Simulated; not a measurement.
## HfMo2: frozen-core PAW against all-electron methods

```yaml
crystal:
  lattice:
    - [0.00000, 3.77750, 3.77750]
    - [3.77750, 0.00000, 3.77750]
    - [3.77750, 3.77750, 0.00000]
  atoms:
    - { symbol: Hf, position: [0.50000, 0.50000, 0.50000] }
    - { symbol: Hf, position: [0.75000, 0.75000, 0.75000] }
    - { symbol: Mo, position: [0.12500, 0.12500, 0.12500] }
    - { symbol: Mo, position: [0.62500, 0.12500, 0.12500] }
    - { symbol: Mo, position: [0.12500, 0.12500, 0.62500] }
    - { symbol: Mo, position: [0.12500, 0.62500, 0.12500] }
```

Atom numbers follow the list: Hf1, Hf2, Mo3, Mo4, Mo5, Mo6.

Conventional cell: a = 7.555 Å, b = 7.555 Å, c = 7.555 Å, α = 90.00°, β = 90.00°, γ = 90.00°. Around Hf (atom 1) lie 12 Mo at 3.13 Å and 4 Hf at 3.27 Å. Mo (atom 3) has 6 Mo at 2.67 Å as nearest neighbours.

The cell is COD entry 1537907, as deposited and not checked against the literature; nothing was relaxed.

Spin–orbit coupling is left out, though it moves levels of the heavy atoms by tenths of an eV or more.

Methods: DFT, PBE, PAW with the program's default frozen-core files, scalar-relativistic; DFT, PBE, all-electron LAPW, scalar-relativistic.

For PAW: a Γ-centred 8×8×8 k mesh, Fermi–Dirac smearing of 0.03 eV, cutoff 420 eV, no spin polarisation. LAPW targets a basis error of 0.5 meV/atom. The runs share mesh, smearing and spin set-up. Plane-wave (PAW) pressures include the program's estimate of the Pulay term.

Stress and pressure are positive in compression.

Levels count from the Fermi level.

PAW results:

```csv
quantity,PAW
pressure (GPa),1.27
highest filled level at U (eV),-0.250
lowest empty level at U (eV),0.334
highest filled level at Γ (eV),-0.372
lowest empty level at Γ (eV),0.402
highest filled level at K (eV),-0.250
lowest empty level at K (eV),0.334
```

Q: What does LAPW (all electrons) give for the same quantities?

A: 
| quantity | LAPW |
| --- | --- |
| pressure (GPa) | 1.26 |
| highest filled level at U (eV) | -0.251 |
| lowest empty level at U (eV) | 0.334 |
| highest filled level at Γ (eV) | -0.373 |
| lowest empty level at Γ (eV) | 0.401 |
| highest filled level at K (eV) | -0.251 |
| lowest empty level at K (eV) | 0.334 |

Cost: of two timed runs behind this (inputs of 6 atoms), the shorter took 17 s of wall time and the longer 57 s, on 2 threads (processor not recorded). The program was a development build.
